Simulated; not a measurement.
Crystal: GdB2.

```
Gd B
1.0
     3.30203    0.00000    0.00000
    -1.65102    2.85964    0.00000
     0.00000    0.00000    3.94602
Gd B
1 2
Direct
  0.00000 0.00000 0.00000
  0.33333 0.66667 0.50000
  0.66667 0.33333 0.50000
```

The cell comes from a database or a generator and needn't be the stable form of this composition.

| Item | Value |
| --- | --- |
| Program | unnamed code |
| Task | relaxation of cell and atoms |
| Functional | LDA |
| Potentials or basis | built-in PAW |
| Cutoff | 420 eV (not typed: the program's choice for these potentials) |
| k mesh | 9 × 9 × 7 |
| Occupations | fermi-dirac, width 0.05 eV |
| Spin | collinear spin, ferromagnetic start |
| Starting moments | [7.0, 0.0, 0.0] μB |

At the start: volume 12.42 Å³/atom.

**Question.** How do energy, volume and symmetry change on relaxing?

**Answer.** It ends after 8 steps and the volume is 11.68 Å³/atom (-5.9 %); space group P6/mmm (No. 191, to 0.05 Å); moment 7.19 μB per cell.

Step by step:
```
step  energy change (eV)  largest force (eV/Å)  volume (Å³)
   1              0.0000                0.0000        37.26
   2             -0.0285                0.0000        34.12
   3             -0.0610                0.0000        34.94
   4             -0.0644                0.0000        35.11
   5             -0.0645                0.0000        35.07
   6             -0.0627                0.0000        35.07
   7             -0.0627                0.0000        35.05
   8             -0.0627                0.0000        35.05
```

Final structure:
```cif
data_structure
_symmetry_space_group_name_H-M 'P 1'
_symmetry_Int_Tables_number 1
_cell_length_a 3.2322
_cell_length_b 3.2322
_cell_length_c 3.8744
_cell_angle_alpha 90.000
_cell_angle_beta 90.000
_cell_angle_gamma 120.000
_cell_volume 35.05
loop_
_atom_site_label
_atom_site_type_symbol
_atom_site_fract_x
_atom_site_fract_y
_atom_site_fract_z
_atom_site_occupancy
Gd1 Gd 0.00000 0.00000 0.00000 1
B1 B 0.33333 0.66667 0.50000 1
B2 B 0.66667 0.33333 0.50000 1
```

Caveat: the plane-wave basis is chosen anew once the cell has moved, so the energies of steps on either side of that aren't comparable; a cell with one magnetic atom can't hold antiferromagnetic order, which such compounds often take; without U or exact exchange the f levels are misplaced, which can shift volumes; the PAW data sets come from PBE, with cores solved anew for the run's functional, which leaves a small shift of forces and pressure.

Time and hardware: the LDA cell relaxation behind this (3 atoms in its input) took 24 s of wall time on 2 threads of Arm Neoverse V1, with a peak memory of 0.36 GiB. The command was `dft run input.yaml --threads 2 --pin off --max-ram 5632MiB --backend cpu --events-out ev --progress --plain --runs-dir out`. The host was shared, and the program was a development build.
